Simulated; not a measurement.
Input and command of a calculation (plane waves; scalar-relativistic PAW potentials unless the input names others):

```yaml
crystal:
  lattice:
    - [0.0, 2.9887688204, 2.9887688204]
    - [2.9887688204, 0.0, 2.9887688204]
    - [2.9887688204, 2.9887688204, 0.0]
  atoms:
    - { symbol: Sn, position: [0.0, 0.0, 0.0] }
    - { symbol: Se, position: [0.5, 0.5, 0.5] }
basis:
  ecutwfc: 420
kpoints:
  mp_grid: { grid: [10, 10, 10] }
hamiltonian:
  xc: pbe
  dispersion: d3bj
scf:
  occupations: { method: gaussian, width: 2.0 }
  max_iter: 100
output:
  forces: true
  eigenvalues: true
  stress: true
```

```bash
dft run input.yaml --threads 1 --pin off --max-ram 2560MiB --backend cpu --events-out ev --progress --plain --runs-dir out
```

Abridged log:
```
Basis set: ecut = 420 eV, 1037 PW (Γ), exchange–correlation on 60×60×60 points (8 copies of the dense FFT grid, shifted against one another)
Bands: 24, of which v1, the nominal top of the filled ones, is band 15 counted from 1 (14 counted from 0)
Symmetry: 48 space group operations
k-points: 47 of 1000
SCF iter   1: F=—  HF=-11495.508423 eV  |F-HF|=—  |Δ(HF+E_count)|=         —  Δρ=6.37e-3  dr2=4.11e-2  ethr=1.77e-3  ⟨swp⟩=5.5  Hψ=4930  notcnv=0
SCF iter   2: F=—  HF=-11495.500170 eV  |F-HF|=—  |Δ(HF+E_count)|=   8.25e-3  Δρ=3.32e-3  dr2=1.17e-2  ethr=1.37e-4  ⟨swp⟩=1.0  Hψ=1505  notcnv=0
SCF iter   3: F=—  HF=-11495.497390 eV  |F-HF|=—  |Δ(HF+E_count)|=   2.78e-3  Δρ=8.53e-4  dr2=4.62e-4  ethr=3.90e-5  ⟨swp⟩=2.2  Hψ=1406  notcnv=0
SCF iter   4: F=—  HF=-11495.497361 eV  |F-HF|=—  |Δ(HF+E_count)|=   2.91e-5  Δρ=4.01e-4  dr2=5.07e-5  ethr=1.54e-6  ⟨swp⟩=2.1  Hψ=1882  notcnv=0
SCF iter   5: F=—  HF=-11495.497410 eV  |F-HF|=—  |Δ(HF+E_count)|=   4.90e-5  Δρ=9.27e-5  dr2=4.41e-6  ethr=1.69e-7  ⟨swp⟩=2.0  Hψ=1922  notcnv=0
SCF iter   6: F=—  HF=-11495.497410 eV  |F-HF|=—  |Δ(HF+E_count)|=   7.57e-7  Δρ=4.00e-5  dr2=1.02e-6  ethr=1.47e-8  ⟨swp⟩=2.0  Hψ=1844  notcnv=0
SCF iter   7: F=—  HF=-11495.497411 eV  |F-HF|=—  |Δ(HF+E_count)|=   1.09e-6  Δρ=1.90e-5  dr2=2.80e-7  ethr=3.40e-9  ⟨swp⟩=2.7  Hψ=1955  notcnv=0
SCF iter   8: F=-11495.497411 eV  HF=-11495.497411 eV  |F-HF|=1.97e-9  |Δ(HF+E_count)|=   3.55e-7  Δρ=4.87e-6  dr2=2.14e-8  ethr=3.33e-10  ⟨swp⟩=5.8  Hψ=4918  notcnv=0
SCF 1 converged in 8 iterations: F = -11495.497411 eV  dr2 = 2.14e-8
SCF converged after 8 iterations
Free energy (F): -11495.497411 eV
Harris-Foulkes:  -11495.497411 eV  (|F-HF|=1.97e-9)
Internal energy: -11493.839259 eV  (E = F + TS)
E sigma→0 (E₀):  -11494.668335 eV
Entropy (-TS):   -1.658152 eV (-829.076 meV/atom)
Fermi energy:    9.538003 eV
  E_disp       = -0.722398  (pairwise vdW)
--- Forces (eV/Å), atoms counted from 1 ---
  atom   1  Sn     0.00000000     0.00000000     0.00000000
  atom   2  Se     0.00000000     0.00000000     0.00000000
--- Stress (GPa, compression-positive) ---
        0.770979       0.000000       0.000000
        0.000000       0.770979       0.000000
        0.000000       0.000000       0.770979
  P = ⅓ Tr σ = 0.7710 GPa (7.710 kbar)
```

Q: Find the fault.

A: The fault is a smearing of electronvolts (scf.occupations: {"method": "gaussian", "width": 0.02} → {"method": "gaussian", "width": 2.0}, the first being the value of the sound run). Setting it back cures it. The run converged all the same, with an energy at zero smearing 99.11 meV/atom above the reference's, pressure 0.77 GPa, largest force 0.000 eV/Å, gap on the mesh 0.50 eV, so convergence alone doesn't show that an input is right. A reference run from the same start on usual settings converged with pressure -0.02 GPa, largest force 0.000 eV/Å, gap on the mesh 0.52 eV.

It took 3.1 s on 1 thread of Arm Neoverse V2 (shared host), peak memory 0.34 GiB.